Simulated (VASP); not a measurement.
# TaO2: single point with PBE

Crystal: TaO2.

```
Ta O
1.0
     5.00715    0.00000    0.00000
     0.00000    5.00715    0.00000
     0.00000    0.00000    2.87610
Ta O
2 4
Cartesian
  0.0000 0.0000 1.4381
  2.5036 2.5036 0.0000
  3.5787 1.4284 1.4381
  1.4284 3.5787 1.4381
  1.0752 1.0752 0.0000
  3.9320 3.9320 0.0000
```

The cell comes from a database or a generator and needn't be the stable form of this composition.

```
Program             : VASP 6.6.1
Task                : single point
Functional          : PBE
Potentials or basis : VASP PAW PBE potentials, release 64 (Ta_pv, O)
Cutoff              : 520 eV
k mesh              : 5 × 5 × 8
Occupations         : fermi-dirac, width 0.1 eV
Spin                : no spin polarisation
```

```
Pressure               : -0.7 GPa
Largest force          : 0.152 eV/Å
Band gap on the k mesh : none (metal or under the smearing width)
```

Forces on the atoms (eV/Å):
```
Ta   0.000  0.000  0.000
Ta   0.000  0.000  0.000
O   -0.108  0.108  0.000
O    0.108 -0.108  0.000
O   -0.108 -0.108  0.000
O    0.108  0.108  0.000
```

Levels at points of the mesh, in eV from the Fermi level:
```
           k point  band 20  band 21  band 22  band 23  band 24  band 25  band 26  band 27
(0.00, 0.00, 0.00)    -3.92    -3.66    -3.14    -1.79    -1.42     0.43     1.68     1.68
(0.00, 0.00, 0.50)    -5.31    -4.38    -4.38     1.08     1.08     1.56     1.56     4.08
```

Run time: 39 s on 1 thread of Intel(R) Xeon(R) 6975P-C (Granite Rapids), with other jobs on the host, peak memory 0.21 GiB.

The run has no spin-orbit coupling, so splittings on Ta are missing.
